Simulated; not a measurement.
## As₂Se: pressure against volume

As₂Se, I4_1/amd, a = 7.080 Å, c = 5.279 Å. The structure is a Materials Project entry; whether it is the stable form wasn't checked. The program: PBE, PAW, 420 eV, Γ-centred 8×8×8 mesh on 6 atoms, Gaussian smearing 0.10 eV; no spin polarisation. Shape and atoms are relaxed at each volume; pressure is positive in compression.

```tsv
V (Å³/atom)	P (GPa)
19.405	?
20.067	7.47
20.728	4.62
21.390	2.14
22.051	0.00
22.713	-1.83
23.374	-3.40
24.256	-5.15
```

Take V0 = 22.051 Å³/atom, fit the third-order Birch–Murnaghan form to the other rows, and predict the missing pressure.

With the Eulerian strain f = ½[(V0/V)^(2/3) − 1] and y = P/[3f(1 + 2f)^(5/2)], the form is the line y = B0 + 1.5 B0 (B0′ − 4) f. Rows (f, y): 0.03244, 65.6; 0.02106, 66.0; 0.01025, 66.2; -0.00976, 65.7; -0.01905, 65.6; -0.03078, 65.4. Means f = 0.0006933, y = 65.750; Σ(Δf)² = 0.003004, ΣΔfΔy = 0.01913; the slope is their ratio. y = 65.75 + 6.369 f GPa, so B0 = 65.8 GPa and B0′ = 4 + 2 × (6.369)/(3 × 65.75) = 4.06. At V = 19.405, f = 0.04448, y = 66.03 and P = 10.90 GPa. The run gave 10.83 GPa, so the fit is 0.07 GPa too high, a small miss on the scale of the series.

Wall-clock times with 6 atoms in the input, where recorded: PBE fixed-volume relaxation (7 runs), 79 s to 2.5 min each on one thread of Intel Xeon at 2.7 GHz; PBE cell relaxation, 3.7 min on one thread of AMD EPYC 7571. This isn't a like-for-like benchmark. The hosts were shared, so the times are rough. The program was a development build.
